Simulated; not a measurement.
# KHO: the cost of one run

Program: an electronic-structure code. Level of theory: DFT PBE+D3(BJ), scalar-relativistic, plane waves, PAW. These are calculated values, not measurements.

## Step 1: The structure to begin with

Symmetry: P2_1/c, No. 14, monoclinic system. The conventional cell has a = 5.903 Å, b = 3.942 Å, c = 7.922 Å, α = 90.00°, β = 113.95°, γ = 90.00°. K (site symmetry 1) is surrounded by 5 O at 2.54 to 2.88 Å and 2 H at 2.62 to 2.68 Å. H (site symmetry 1) is surrounded by 1 O at 1.03 Å. 

Structure file:

```cif
data_structure
_symmetry_space_group_name_H-M 'P 1'
_symmetry_Int_Tables_number 1
_cell_length_a 5.9030
_cell_length_b 3.9420
_cell_length_c 7.9219
_cell_angle_alpha 90.000
_cell_angle_beta 113.955
_cell_angle_gamma 90.000
_cell_volume 168.46
loop_
_atom_site_label
_atom_site_type_symbol
_atom_site_fract_x
_atom_site_fract_y
_atom_site_fract_z
_atom_site_occupancy
K1 K 0.29500 0.74300 0.05900 1
K2 K 0.70500 0.24300 0.44100 1
K3 K 0.70500 0.25700 0.94100 1
K4 K 0.29500 0.75700 0.55900 1
H1 H 0.93100 0.86100 0.23700 1
H2 H 0.06900 0.36100 0.26300 1
H3 H 0.06900 0.13900 0.76300 1
H4 H 0.93100 0.63900 0.73700 1
O1 O 0.76600 0.73600 0.21100 1
O2 O 0.23400 0.23600 0.28900 1
O3 O 0.23400 0.26400 0.78900 1
O4 O 0.76600 0.76400 0.71100 1
```

Source of the structure: the Crystallography Open Database.

(A quick probe on a coarse mesh, which set the mesh and smearing, is not shown.)

## Step 3: A loose first relaxation

The input, input.yaml:

```yaml
crystal:
  lattice:
    - [5.903, 0.0, 0.0]
    - [0.0, 3.942, 0.0]
    - [-3.216380168, 0.0, 7.2395689014]
  atoms:
    - { symbol: K, position: [0.295, 0.743, 0.059] }
    - { symbol: K, position: [0.705, 0.243, 0.441] }
    - { symbol: K, position: [0.705, 0.257, 0.941] }
    - { symbol: K, position: [0.295, 0.757, 0.559] }
    - { symbol: H, position: [0.931, 0.861, 0.237] }
    - { symbol: H, position: [0.069, 0.361, 0.263] }
    - { symbol: H, position: [0.069, 0.139, 0.763] }
    - { symbol: H, position: [0.931, 0.639, 0.737] }
    - { symbol: O, position: [0.766, 0.736, 0.211] }
    - { symbol: O, position: [0.234, 0.236, 0.289] }
    - { symbol: O, position: [0.234, 0.264, 0.789] }
    - { symbol: O, position: [0.766, 0.764, 0.711] }
basis:
  ecutwfc: 420
kpoints:
  mp_grid: { grid: [4, 6, 4] }
hamiltonian:
  xc: pbe
  dispersion: d3bj
scf:
  occupations: { method: gaussian, width: 0.1 }
output:
  forces: true
  stress: true
  eigenvalues: true
relax:
  adjacent_minimum: "off"
  f_tol: 0.05
  max_steps: 70
  cell: { stress_tol: 0.5 }
```

The run is started by

```
$ dft run input.yaml --threads 2 --pin off --max-ram 5120MiB --backend cpu --events-out ev --progress --plain --runs-dir out
```

**Question.** How long does this run take on 2 threads of Intel Xeon Platinum 8488C (Sapphire Rapids), shared host, and how much memory does it need?

About 36 s, with a peak of 0.62 GiB.
